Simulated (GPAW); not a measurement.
Runs of GPAW 26.7.0 on FeO (Wuestite). Symmetry: Fm-3m, No. 225, cubic system. The conventional cell has a = 4.311 Å, b = 4.311 Å, c = 4.311 Å, α = 90.00°, β = 90.00°, γ = 90.00°. Fe (site symmetry m-3m) has 6 O at 2.16 Å as nearest neighbours. Around O (site symmetry m-3m) lie 6 Fe at 2.16 Å. 

```tsv
task	level	potentials or basis	cell	band path	band points	optimizer	fmax	max steps	gap on the mesh (eV)	pressure (GPa)	moment (μB)	relaxed volume (Å³/atom)
band structure	LDA	the program's PAW data sets (release 1.2.1) made for this functional, pw	as given	GXWKGLUWLK,UX	100	-	-	-	-	-15.3	4.00	-
relaxation of cell and atoms	PBEsol+D3(BJ)	PAW data sets generated in the run's folder for this functional, pw	relaxed	-	-	BFGS	0.01 eV/Å	100	none	0.0	4.00	(a)
relaxation of cell and atoms	PBEsol+D4	PAW data sets generated in the run's folder for this functional, pw	relaxed	-	-	FIRE	0.02 eV/Å	40	none	0.1	4.00	9.83
band structure	PBEsol	PAW data sets generated in the run's folder for this functional, pw	as given	GXWKGLUWLK,UX	60	-	-	-	-	-7.0	4.00	-
relaxation of cell and atoms	LDA	the program's PAW data sets (release 1.2.1) made for this functional, pw	relaxed	-	-	LBFGS	0.02 eV/Å	60	none	0.0	3.86	(b)
relaxation of cell and atoms	RPBE+D3(BJ)	the program's PAW data sets (release 1.2.1) made for this functional, pw	relaxed to -2 GPa	-	-	LBFGS	0.05 eV/Å	40	none	-1.7	4.00	-
```

Alike in all rows: spin collinear, ferromagnetic start; k mesh 11 × 11 × 11; cutoff (eV) 800; smearing fermi-dirac 0.05 eV.

**Question.** Estimate the missing entries.

**Answer.** (a) 9.53; (b) 9.18.

Caveats: a cell with one magnetic atom can't hold antiferromagnetic order, which such compounds often take; semilocal functionals often make such compounds metallic where correlation or magnetic order opens a gap, which also shifts bond lengths; each step starts from the last one's moments, so a moment once lost doesn't come back (some runs); the real-space grid changes only in steps as the cell moves (some runs); pairwise dispersion overbinds metals, which lowers pressure and volume (some runs); so large a pressure means that the cell lies far from this level's equilibrium, or that cutoff or potentials fall short (some runs).

A gap of «none» marks a metal or a gap under the smearing width.

Runs at the PBE level aren't shown here.

Wall time of the runs with 2 atoms in the input: PBEsol band structure, 61 s; LDA band structure, 76 s; RPBE+D3(BJ) cell relaxation, 96 s; PBEsol+D3(BJ) cell relaxation, 2 min; LDA cell relaxation, 2.1 min; PBEsol+D4 cell relaxation, 6.4 min. They ran on one thread of Arm Neoverse V1. This isn't a like-for-like benchmark. The hosts were shared, so the times are rough.
